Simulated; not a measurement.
## TePd: the effect of functional

The system is TePd.

```
Te Pd
1.0
     4.06734    0.00000    0.00000
    -2.03367    3.52242    0.00000
     0.00000    0.00000    5.55611
Te Pd
2 2
Direct
  0.66667 0.33333 0.75000
  0.33333 0.66667 0.25000
  0.00000 0.00000 0.50000
  0.00000 0.00000 0.00000
```

The cell isn't the ideal one: volume scaled by 0.94.

Alike in all runs:

| Property | Result |
| --- | --- |
| Program | unnamed code |
| Task | single point |
| Potentials or basis | built-in PAW |
| k mesh | 7 × 7 × 5 |
| Occupations | fermi-dirac, width 0.05 eV |
| Spin | no spin polarisation |

```csv
functional,cutoff,pressure (GPa)
LDA,420 eV (not typed: the program's choice for these potentials),?
PBEsol,420 eV (not typed: the program's choice for these potentials),7.5
r2SCAN,500 eV (not typed: the program's choice for these potentials),11.7
```

Question: What does the run with functional LDA give?

Answer: Pressure 4.4 GPa.

Caveats: the PAW data sets come from PBE, with cores solved anew for the run's functional, which leaves a small shift of forces and pressure.

Wall times with 4 atoms in the input: PBEsol single point, 3.6 s; LDA single point, 4.7 s; r2SCAN single point, 11 s. They ran on one thread of Intel Xeon at 2.3 GHz. The times give a sense of scale, and aren't a controlled comparison. The hosts were shared, so the times are rough. The program was a development build.
